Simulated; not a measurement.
# In2O3 at a changed volume — field gradients at the nuclei

The cell is a structure deposited in the COD, relaxed with PBE at fixed cell and then changed (volume scaled by 0.96, ions relaxed).

```
CELL_PARAMETERS angstrom
2.70642 1.56255 4.77130
-2.70642 1.56255 4.77130
0.00000 -3.12511 4.77130
ATOMIC_POSITIONS crystal
In 0.35844 0.35844 0.35844
In 0.14156 0.14156 0.14156
In 0.64156 0.64156 0.64156
In 0.85844 0.85844 0.85844
O 0.54510 0.95490 0.25000
O 0.25000 0.54510 0.95490
O 0.95490 0.25000 0.54510
O 0.45490 0.04510 0.75000
O 0.75000 0.45490 0.04510
O 0.04510 0.75000 0.45490
```

Atoms are numbered from 1 in the order listed; like atoms form one site, named after its first atom.

The numbers come from a DFT calculation (PBE, plane waves and PAW, scalar-relativistic, 420 eV cutoff, Γ-centred 7×7×7 k-points, Fermi–Dirac smearing 0.02 eV).

Conventions: |V_zz| ≥ |V_yy| ≥ |V_xx|, η = (V_xx − V_yy)/V_zz, C_Q = eQV_zz/h.

113In: I = 9/2, Q = 761.0 mb; ¹⁷O: I = 5/2, Q = -25.58 mb. Q values from Pyykkö, Mol. Phys. 116, 1328 (2018).

```tsv
site	atoms (order as listed)	first shell	V_zz (10²¹ V/m²)	η	C_Q (MHz)
In	1, 2, 3, 4	6 O at 2.09–2.23 Å	5.26	0.00	96.9
O	5, 6, 7, 8, 9, 10	4 In at 2.09–2.23 Å	-4.12	0.58	2.55
```

An axis of threefold or higher order runs through In, so V_zz lies along it and η is zero.

Without spin–orbit coupling (the program notes it for In) the gradients can shift by some per cent, and by up to a factor of two, as the program warns. At this changed cell the PBE pressure is 17 GPa.

The relaxation (3 steps) took 11 s of wall time (40 s of CPU time) and 0.63 GiB at its peak, on 4 threads of Arm Neoverse V2 (aarch64; 8 cores open to the job, memory cap 8.0 GiB, no GPU), a shared host with a load of 0.5 a core.
